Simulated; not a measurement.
Runs of the program on LaBi. Symmetry: Fm-3m, No. 225, cubic system. The conventional cell has a = 6.565 Å, b = 6.565 Å, c = 6.565 Å, α = 90.00°, β = 90.00°, γ = 90.00°. Bi (site symmetry m-3m) is surrounded by 6 La at 3.28 Å. Around La (site symmetry m-3m) lie 6 Bi at 3.28 Å.

```csv
task,level,spin,cell,k mesh,cutoff (eV),smearing,atoms under strain,points for each segment of the path,mesh quality,gap on the mesh (eV),pressure (GPa),relaxed volume (Å³/atom)
single point,PBE,off,as given,7 × 7 × 7,420,gaussian 0.05 eV,-,-,not flagged,none,2.3,-
single point,HF,off,as given,4 × 4 × 4,420,fermi-dirac 0.05 eV,-,-,not flagged,3.54,9.4,-
elastic constants,PBEsol,off,as given,5 × 5 × 5,420,fermi-dirac 0.05 eV,relaxed,-,not flagged,none,(b),-
single point,r2SCAN50,off,as given,4 × 4 × 4,500,fermi-dirac 0.05 eV,-,-,not flagged,1.13,2.3,-
single point,RPBE,off,as given,7 × 7 × 7,420,gaussian 0.02 eV,-,-,not flagged,none,3.7,-
relaxation of cell and atoms,revPBE+D4,off,relaxed,7 × 7 × 7,420,fermi-dirac 0.05 eV,-,-,not flagged,none,0.0,(a)
single point,PBEsol0,off,as given,4 × 4 × 4,420,fermi-dirac 0.05 eV,-,-,coarse,-,0.0,-
relaxation of cell and atoms,revPBE+D3(BJ),off,relaxed,7 × 7 × 7,420,fermi-dirac 0.05 eV,-,-,not flagged,-,0.0,35.15
relaxation of cell and atoms,BLYP+D3(BJ),off,relaxed,7 × 7 × 7,420,fermi-dirac 0.05 eV,-,-,not flagged,-,0.0,35.54
single point,PBE0,"SOC, no magnetisation",as given,3 × 3 × 3,420,fermi-dirac 0.05 eV,-,-,coarse,none,1.9,-
band structure,HSE06,off,as given,4 × 4 × 4,420,fermi-dirac 0.05 eV,-,4,coarse,none,(c),-
```

Alike in all rows: potentials or basis built-in PAW.

Question: Estimate the missing entries.

Answer: (a) 35.96; (b) -0.1; (c) 1.7.

Caveats: some runs use coarse meshes; the PAW data sets come from PBE, with cores solved anew for the run's functional, which leaves a small shift of forces and pressure (some runs); spin-orbit coupling is left out, which moves the levels of the heavy elements (some runs); the magnetic or orbital state may not be the lowest (some runs); the thresholds are loose for stress (some runs); the plane-wave basis is chosen anew once the cell has moved, so the energies of steps on either side of that aren't comparable (some runs); spin-orbit coupling is left out, which as a rule narrows the gap of such compounds by several tenths of an eV (some runs); elastic constants of metals need much finer meshes, so these are rough (some runs).

A k mesh can miss the band edges, and rows without SOC leave out spin-orbit coupling on Bi, La.

A gap of «none» marks a metal or a gap under the smearing width.

Cost: 11 timed runs behind this (inputs of 2 atoms) needed 1.2 s to 3.2 min of wall time each (median 6.3 s), on 2 threads of Arm Neoverse V1 or Arm Neoverse V2. Among them: RPBE single point, 1.2 s; BLYP+D3(BJ) cell relaxation, 3.2 s; revPBE+D4 cell relaxation, 3.8 s; PBEsol0 single point, 14 s; r2SCAN50 single point, 56 s; HSE06 band structure, 3.2 min. Launch command: `dft run input.yaml --threads 2 --pin off --max-ram 5632MiB --backend cpu --events-out ev --progress --plain --runs-dir out`. The times give a sense of scale, and aren't a controlled comparison. The hosts were shared with other jobs. The program was a development build.
